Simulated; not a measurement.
## (Ta,W) mixing in the structure of Ta

The calculation used DFT PBEsol, scalar-relativistic, plane waves, PAW. Run with 420 eV cutoff, 14×14×14 k-mesh, Gaussian smearing of 0.10 eV, no spin polarisation.

Starting point, cell and atoms relaxed:

```yaml
crystal:
  lattice:
    - [3.27934, 0.00000, 0.00000]
    - [0.00000, 3.27934, 0.00000]
    - [-1.63967, -1.63967, 4.92951]
  atoms:
    - { symbol: Ta, position: [0.00000, 0.00000, 0.00000] }
    - { symbol: Ta, position: [0.33333, 0.33333, 0.66667] }
    - { symbol: Ta, position: [0.66667, 0.66667, 0.33333] }
```

W takes some of the 3 Ta sites (atoms counted from 1 in the order above); cell and atoms are relaxed within the symmetry of each ordered start. The mixing energy is per mixed site over the two end members in this structure and cell, which needn't be the stable phases, so a gain doesn't show that the mixture is stable. These are small ordered cells, not random alloys.

Spin–orbit coupling is left out, which can shift energies with elements as heavy as these.

Problem. Give the relaxed cell with W on sites 1 3.

Solution.
```yaml
crystal:
  lattice:
    - [3.18432, 0.00000, 0.00000]
    - [0.00000, 3.18432, 0.00000]
    - [-1.59216, -1.59216, 4.80084]
  atoms:
    - { symbol: W, position: [0.00355, 0.00355, 0.00710] }
    - { symbol: Ta, position: [0.33333, 0.33333, 0.66667] }
    - { symbol: W, position: [0.66312, 0.66312, 0.32623] }
```
Mixing energy -116.8 meV/site, space group I4/mmm (139).

Cost: 4 runs of about 6.2 core-minutes in all, on Arm Neoverse V1 (shared hosts).